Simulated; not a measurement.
A plane-wave DFT run (scalar-relativistic PAW potentials unless the input names others): input and command.

```yaml
crystal:
  lattice:
    - [-2.7527783805, 0.0, 0.0]
    - [-1.3763891902, -2.3839760085, 0.0]
    - [0.0, 0.0, 16.0526246344]
  atoms:
    - { symbol: Os, position: [0.3333333333, 0.3333333333, 0.7453686691] }
    - { symbol: Os, position: [0.3333333333, 0.3333333333, 0.2032922202] }
    - { symbol: Os, position: [0.3333333333, 0.3333333333, 0.4743304446] }
    - { symbol: Os, position: [0.6666666667, 0.6666666667, 0.067773108] }
    - { symbol: Os, position: [0.6666666667, 0.6666666667, 0.3388113324] }
    - { symbol: Os, position: [0.6666666667, 0.6666666667, 0.6098495568] }
basis:
  ecutwfc: 420
kpoints:
  mp_grid: { grid: [24, 24, 5] }
hamiltonian:
  xc: pbe
scf:
  occupations: { method: gaussian, width: 0.15 }
  NELM: 60
  max_iter: 50
output:
  forces: true
  eigenvalues: true
  stress: true
```

```bash
dft run input.yaml --threads 2 --pin off --max-ram 5120MiB --backend cpu --events-out ev --progress --plain --runs-dir out
```

What is wrong with this input?

The program refuses it, because of a keyword of another program (scf.NELM: not typed → 60). Without that key it is accepted.

Abridged log:
```
Error: YAML parse error: error: line 21 column 3: unknown field `NELM`, expected one of max_iter, algorithm, n_extra_bands, self_checks, convergence, lower_state_search, omitted_lower_state_checks, lower_solution_reach, mixing, occupations, eigensolver, initial_density, exx
  --> <input>:21:3
   |
19 | scf:
20 |   occupations: { method: gaussian, width: 0.15 }
21 |   NELM: 60
   |   ^ unknown field `NELM`, expected one of max_iter, algorithm, n_extra_bands, self_checks, convergence, lower_state_search, omitted_lower_state_checks, lower_solution_reach, mixing, occupations, eigensolver, initial_density, exx
22 |   max_iter: 50
23 | output:
   |
```